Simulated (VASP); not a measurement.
# TiFe (Pm-3m) in VASP: further runs, part 2 of 2

VASP 6.6.1. Earlier steps stand in the parts before.

## 3. Relaxation of cell and atoms, PBE

This run uses another cell than the first one, of 12.86 Å³/atom, 0.976 times its volume.

The input, INCAR:

```
SYSTEM = TiFe
  PREC = Accurate
  ENCUT = 600
  EDIFF = 1E-7
  ISMEAR = 1
  SIGMA = 0.1
  LREAL = .False.
  LASPH = .True.
  NELM = 80
  ALGO = Normal
  ISIF = 3
  LWAVE = .False.
  LCHARG = .False.
  GGA = PE
  IBRION = 2
  NSW = 90
  EDIFFG = -0.005
```

The input, KPOINTS:

```
regular mesh
0
Gamma
  12 12 12
  0 0 0
```

The input, POSCAR:

```
TiFe                                    
1.0
    2.9514991113      0.0000000000     -0.0000000000
   -0.0000000000      2.9514991113      0.0000000000
    0.0000000000      0.0000000000      2.9514991113
  Ti              Fe            
     1     1
Direct
     0.5000000000000000    0.5000000000000000    0.5000000000000000
     0.0000000000000000    0.0000000000000000    0.0000000000000000
```

Potentials or basis: VASP PAW PBE potentials, release 64 (Ti_sv, Fe).

The run is started by

```sh
$ cat potpaw_PBE.64/Ti_sv/POTCAR potpaw_PBE.64/Fe/POTCAR > POTCAR
$ mpirun -np 1 vasp_std > vasp.out
```

OUTCAR:

```text
SYSTEM = TiFe
   PREC = Accurate
   ENCUT = 600
   EDIFF = 1E-7
   ISMEAR = 1
   LREAL = .False.
   LASPH = .True.
   NELM = 80
   ISIF = 3
   GGA = PE
   IBRION = 2
   NSW = 90
   EDIFFG = -0.005

 ion  position               nearest neighbor table
   1  0.500  0.500  0.500-   2 2.56   2 2.56   2 2.56   2 2.56   2 2.56   2 2.56   2 2.56   2 2.56

   2  0.000  0.000  0.000-   1 2.56   1 2.56   1 2.56   1 2.56   1 2.56   1 2.56   1 2.56   1 2.56

  LATTYP: Found a simple cubic cell.
 ALAT       =     2.9514991113

  Lattice vectors:

 A1 = (   2.9514991113,   0.0000000000,   0.0000000000)
 A2 = (   0.0000000000,   2.9514991113,   0.0000000000)
 A3 = (   0.0000000000,   0.0000000000,   2.9514991113)

Analysis of symmetry for initial positions (statically):
=====================================================================
 Subroutine PRICEL returns:
 Original cell was already a primitive cell.

 Routine SETGRP: Setting up the symmetry group for a
 simple cubic supercell.

 Subroutine GETGRP returns: Found 48 space group operations
[... 181 lines left out ...]
      5       1.0237      2.00000
      6       4.7536      2.00000
      7       4.7537      2.00000
      8       7.4672      2.00000
      9       7.4672      2.00000
     10       7.4673      2.00000
     11       9.7625     -0.00000
     12       9.7625     -0.00000
     13      11.6627      0.00000
     14      11.6627      0.00000
[... 377 lines left out ...]
      1     -48.3571      2.00000
      2     -24.7755      2.00000
      3     -24.7093      2.00000
      4     -24.4524      2.00000
      5       4.3773      2.00000
      6       5.0312      2.00000
      7       6.5353      2.00000
      8       6.7486      2.00000
      9       7.2889      2.00000
     10       7.8752      2.00000
     11       9.1435     -0.00000
     12       9.7720     -0.00000
     13      10.0831     -0.00000
     14      11.0535      0.00000

 [... further k-points ...]

------------------------ aborting loop because EDIFF is reached ----------------------------------------

  FORCE on cell =-STRESS in cart. coord.  units (eV):
  Direction    XX          YY          ZZ          XY          YZ          ZX
  --------------------------------------------------------------------------------------
  -------------------------------------------------------------------------------------
  Total        0.0006929      0.0006929      0.0006929     -0.0000000     -0.0000000      0.0000000
  in kB        0.0431773      0.0431773      0.0431773     -0.0000000     -0.0000000      0.0000000
  external PRESSURE =       0.0431773 kB  Pullay stress =       0.0000000 kB

 VOLUME and BASIS-vectors are now :
 -----------------------------------------------------------------------------
  energy-cutoff  :      600.00
  volume of cell :       25.71
      direct lattice vectors                 reciprocal lattice vectors
     2.951499111  0.000000000  0.000000000     0.338810876  0.000000000  0.000000000
     0.000000000  2.951499111  0.000000000     0.000000000  0.338810876  0.000000000
     0.000000000  0.000000000  2.951499111     0.000000000  0.000000000  0.338810876

 POSITION                                       TOTAL-FORCE (eV/Angst)
 -----------------------------------------------------------------------------------
      1.47575      1.47575      1.47575         0.000000      0.000000      0.000000
      0.00000      0.00000      0.00000         0.000000      0.000000      0.000000
 -----------------------------------------------------------------------------------
    total drift:                                0.000000      0.000000     -0.000000

  FREE ENERGIE OF THE ION-ELECTRON SYSTEM (eV)
  ---------------------------------------------------
  free  energy   TOTEN  =       -16.9451075792 eV

  energy  without entropy=      -16.9455625682  energy(sigma->0) =      -16.94525924

 reached required accuracy - stopping structural energy minimisation
```

Run time: 22 s. Hardware: 1 thread of Intel Xeon Platinum 8488C (Sapphire Rapids), shared host; peak memory 0.16 GiB.

What came out:

- Free energy: -16.9451 eV
- Pressure after relaxing: 0.0 GPa
- Band gap on the k mesh: none (metal or under the smearing width)

Final structure:
```
CELL_PARAMETERS angstrom
2.95150 0.00000 0.00000
0.00000 2.95150 0.00000
0.00000 0.00000 2.95150
ATOMIC_POSITIONS crystal
Ti 0.50000 0.50000 0.50000
Fe 0.00000 0.00000 0.00000
```

Levels at points of the mesh, in eV from the Fermi level:
| k point | band 7 | band 8 | band 9 | band 10 | band 11 | band 12 | band 13 | band 14 |
| --- | --- | --- | --- | --- | --- | --- | --- | --- |
| (0.00, 0.00, 0.00) | -3.71 | -1.00 | -1.00 | -1.00 | 1.30 | 1.30 | 3.20 | 3.20 |
| (0.50, 0.00, 0.00) | -2.06 | -1.06 | -1.06 | -0.62 | -0.45 | 0.90 | 0.92 | 0.92 |
| (0.50, 0.50, 0.00) | -2.13 | -2.13 | 0.08 | 0.50 | 1.07 | 1.07 | 1.74 | 3.17 |
| (0.50, 0.50, 0.50) | -2.11 | -1.87 | -1.87 | -1.87 | 0.11 | 0.11 | 3.52 | 3.52 |

Caveat: the relaxation stopped at its first step, so nothing moved.
